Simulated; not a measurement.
# PIr2 (Fm-3m): equation of state

How stiff is PIr2 in PBEsol, and what volume does it want? The cell is scaled to several volumes.

Program: an electronic-structure code. These are calculated values, not measurements. Logs are shortened: lines on timing, memory, paths and dates and some standing lists are left out, and cuts for length are marked.

### Step 1. The structure

Symmetry: Fm-3m, No. 225, cubic system. Conventional cell: a = 5.535 Å, b = 5.535 Å, c = 5.535 Å, α = 90.00°, β = 90.00°, γ = 90.00°. Ir (site symmetry -43m) is surrounded by 4 P at 2.40 Å. P (site symmetry m-3m) has 8 Ir at 2.40 Å as nearest neighbours.

### Step 2. Equation of state, PBEsol

Potentials or basis: all-electron LAPW, scalar-relativistic.

This step only gathers the single runs of the series.

Results:

* Equilibrium volume: 14.12 Å³/atom
* Bulk modulus: 304 GPa
* Pressure derivative of the bulk modulus: 4.9

Energy against volume, from the lowest point:
```
volume (Å³/atom)  energy (meV/atom)
          13.283              52.95
          13.566              22.26
          13.848               5.11
          14.131               0.00
          14.414               5.59
          14.696              20.69
          14.979              44.23
```

Time and hardware: the PBEsol equation of state behind this (3 atoms in its input) needed 79 s of wall time on 2 threads of Arm Neoverse V2. The host was shared, so the time is rough. The program was a development build.
